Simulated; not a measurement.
A plane-wave DFT run (scalar-relativistic PAW potentials unless the input names others): input and command.

```yaml
crystal:
  lattice:
    - [5.7644607319, 0.0, 0.0]
    - [0.0, 5.7644607319, 0.0]
    - [0.0, 0.0, 5.7644607319]
  atoms:
    - { symbol: Li, position: [0.0, 0.0, 0.5] }
    - { symbol: Li, position: [0.0, 0.5, 0.0] }
    - { symbol: Li, position: [0.5, 0.0, 0.0] }
    - { symbol: V, position: [0.0, 0.0, 0.0] }
    - { symbol: S, position: [0.2158155627, 0.2158155627, 0.2158155627] }
    - { symbol: S, position: [0.2158155627, 0.7841844373, 0.7841844373] }
    - { symbol: S, position: [0.7841844373, 0.2158155627, 0.7841844373] }
    - { symbol: S, position: [0.7841844373, 0.7841844373, 0.2158155627] }
basis:
  ecutwfc: 420
kpoints:
  mp_grid: { grid: [4, 4, 4] }
hamiltonian:
  xc: pbe
  dispersion: d3bj
scf:
  occupations: { method: gaussian, width: 0.02 }
  convergence: { dr2_threshold: 1.0e-20 }
  max_iter: 50
output:
  forces: true
  eigenvalues: true
  stress: true
relax:
  adjacent_minimum: "off"
  f_tol: 0.02
  max_steps: 70
  cell: { stress_tol: 0.1 }
```

```bash
dft run input.yaml --threads 2 --pin off --max-ram 5120MiB --backend cpu --events-out ev --progress --plain --runs-dir out
```

Abridged log:
```
Basis set: ecut = 420 eV, 3743 PW (Γ), exchange–correlation on 80×80×80 points (8 copies of the dense FFT grid, shifted against one another)
Bands: 31, of which v1, the nominal top of the filled ones, is band 23 counted from 1 (22 counted from 0)
Symmetry: 24 space group operations
k-points: 10 of 64 (time reversal used)
SCF iter   1: F=—  HF=-7145.340011 eV  |F-HF|=—  |Δ(HF+E_count)|=         —  Δρ=3.15e-3  dr2=2.89e-2  ethr=1.77e-3  ⟨swp⟩=8.5  Hψ=1492  notcnv=0  defer=1
SCF iter   2: F=—  HF=-7145.346384 eV  |F-HF|=—  |Δ(HF+E_count)|=   6.37e-3  Δρ=5.91e-3  dr2=1.14e-1  ethr=6.29e-5  ⟨swp⟩=3.0  Hψ=760  notcnv=0  defer=30
SCF iter   3: F=—  HF=-7145.336632 eV  |F-HF|=—  |Δ(HF+E_count)|=   9.75e-3  Δρ=7.79e-4  dr2=1.81e-3  ethr=6.29e-5  ⟨swp⟩=2.7  Hψ=433  notcnv=0  defer=30
SCF iter   4: F=—  HF=-7145.336994 eV  |F-HF|=—  |Δ(HF+E_count)|=   3.62e-4  Δρ=1.54e-4  dr2=9.88e-5  ethr=3.94e-6  ⟨swp⟩=2.0  Hψ=432  notcnv=0  defer=30
SCF iter   5: F=—  HF=-7145.336795 eV  |F-HF|=—  |Δ(HF+E_count)|=   1.99e-4  Δρ=5.39e-5  dr2=2.13e-5  ethr=2.15e-7  ⟨swp⟩=2.8  Hψ=479  notcnv=0  defer=30
SCF iter   6: F=—  HF=-7145.336789 eV  |F-HF|=—  |Δ(HF+E_count)|=   5.40e-6  Δρ=3.60e-5  dr2=4.56e-6  ethr=4.64e-8  ⟨swp⟩=2.0  Hψ=394  notcnv=0  defer=30
SCF iter   7: F=—  HF=-7145.336796 eV  |F-HF|=—  |Δ(HF+E_count)|=   6.70e-6  Δρ=1.88e-5  dr2=9.24e-7  ethr=9.92e-9  ⟨swp⟩=2.1  Hψ=360  notcnv=0  defer=30
SCF iter   8: F=—  HF=-7145.336796 eV  |F-HF|=—  |Δ(HF+E_count)|=   5.72e-8  Δρ=1.75e-6  dr2=8.70e-9  ethr=2.01e-9  ⟨swp⟩=1.6  Hψ=289  notcnv=0  defer=30
   ...
SCF iter  11: F=—  HF=-7145.336796 eV  |F-HF|=—  |Δ(HF+E_count)|=    0.00e0  Δρ=4.27e-10  dr2=6.46e-16  ethr=5.63e-18 (applied; sched 1.00e-12)  ⟨swp⟩=2.0  Hψ=603  notcnv=0  defer=1
SCF iter  12: F=—  HF=-7145.336796 eV  |F-HF|=—  |Δ(HF+E_count)|=  1.82e-12  Δρ=3.10e-10  dr2=2.66e-16  ethr=1.40e-18 (applied; sched 1.00e-12)  ⟨swp⟩=2.0  Hψ=431  notcnv=0  defer=1
SCF iter  13: F=—  HF=-7145.336796 eV  |F-HF|=—  |Δ(HF+E_count)|=  9.09e-13  Δρ=5.83e-10  dr2=1.10e-15  ethr=9.19e-19 (applied; sched 1.00e-12)  ⟨swp⟩=2.3  Hψ=420  notcnv=0  defer=1  recentre
SCF iter  14: F=—  HF=-7145.336796 eV  |F-HF|=—  |Δ(HF+E_count)|=  1.82e-12  Δρ=8.93e-11  dr2=1.72e-17  ethr=2.38e-18 (applied; sched 1.00e-12)  ⟨swp⟩=1.0  Hψ=307  notcnv=0  defer=1
SCF iter  15: F=—  HF=-7145.336796 eV  |F-HF|=—  |Δ(HF+E_count)|=  1.82e-12  Δρ=2.76e-11  dr2=2.12e-18  ethr=9.19e-19 (applied; sched 1.00e-12)  ⟨swp⟩=1.0  Hψ=307  notcnv=0  defer=1
SCF iter  16: F=—  HF=-7145.336796 eV  |F-HF|=—  |Δ(HF+E_count)|=  1.82e-12  Δρ=8.99e-12  dr2=1.93e-19  ethr=9.19e-19 (applied; sched 1.00e-12)  ⟨swp⟩=1.0  Hψ=307  notcnv=0  defer=1
SCF iter  17: F=—  HF=-7145.336796 eV  |F-HF|=—  |Δ(HF+E_count)|=  1.82e-12  Δρ=2.65e-12  dr2=1.65e-20  ethr=9.19e-19 (applied; sched 1.00e-12)  ⟨swp⟩=1.0  Hψ=307  notcnv=0  defer=1
SCF iter  18: F=-7145.336796 eV  HF=-7145.336796 eV  |F-HF|=0.00e0  |Δ(HF+E_count)|=    0.00e0  Δρ=4.35e-13  dr2=4.40e-22  ethr=1.00e-12  ⟨swp⟩=1.7  Hψ=374  notcnv=0
SCF 2 converged in 18 iterations: F = -7145.336796 eV  dr2 = 4.40e-22
SCF converged after 18 iterations
Free energy (F): -7145.336796 eV
Harris-Foulkes:  -7145.336796 eV  (|F-HF|=0.00e0)
Internal energy: -7145.336796 eV  (E = F + TS)
E sigma→0 (E₀):  -7145.336796 eV
Fermi energy:    2.028178 eV
  E_disp       = -1.640509  (pairwise vdW)
--- Forces (eV/Å), atoms counted from 1 ---
  atom   1  Li     0.00000000     0.00000000     0.00000000
  atom   2  Li     0.00000000     0.00000000     0.00000000
  atom   3  Li     0.00000000     0.00000000     0.00000000
  atom   4  V      0.00000000     0.00000000     0.00000000
  atom   5  S      0.00355125     0.00355125     0.00355125
  atom   6  S      0.00355125    -0.00355125    -0.00355125
  atom   7  S     -0.00355125     0.00355125    -0.00355125
  atom   8  S     -0.00355125    -0.00355125     0.00355125
--- Stress (GPa, compression-positive) ---
        0.055430       0.000000       0.000000
        0.000000       0.055430       0.000000
        0.000000       0.000000       0.055430
  P = ⅓ Tr σ = 0.0554 GPa (0.554 kbar)
--- Relaxed structure (1 steps of the walk, 1 accepted, 1 SCFs on fresh bases) ---
  F+E_penalty+E_count = -7145.33679612 eV   max|allowed force component| = 3.551e-3 eV/Å   (the final SCF, on the basis selected at the relaxed cell)
  cell:  # Å, volume = 191.5473 Å³
    - [5.7644607319, 0.0, 0.0]
    - [0.0, 5.7644607319, 0.0]
    - [0.0, 0.0, 5.7644607319]
  atoms:
    - { symbol: Li, position: [0.0, 0.0, 0.5] }
    - { symbol: Li, position: [0.0, 0.5, 0.0] }
    - { symbol: Li, position: [0.5, 0.0, 0.0] }
    - { symbol: V, position: [0.0, 0.0, 0.0] }
    - { symbol: S, position: [0.2158155627, 0.2158155627, 0.2158155627] }
    - { symbol: S, position: [0.2158155627, 0.7841844373, 0.7841844373] }
    - { symbol: S, position: [0.7841844373, 0.2158155627, 0.7841844373] }
    - { symbol: S, position: [0.7841844373, 0.7841844373, 0.2158155627] }
```

One setting here is needlessly strict: a threshold far tighter than needed (scf.convergence.dr2_threshold: not typed → 1e-20). It leaves the result as it was and can only cost iterations: the run converged in 36 SCF iterations over all its steps (reference: 13) with an energy at zero smearing within 0.01 meV/atom of the reference's, a relaxed volume of 23.94 Å³/atom, pressure 0.06 GPa, largest force 0.006 eV/Å, gap on the mesh 1.86 eV. A reference run from the same start on usual settings converged, and the end of its own relaxation has a relaxed volume of 23.94 Å³/atom, pressure 0.06 GPa, largest force 0.006 eV/Å, gap on the mesh 1.86 eV.

Time: 10 s on 2 threads of Arm Neoverse V1, with other jobs on the host, peak memory 0.41 GiB.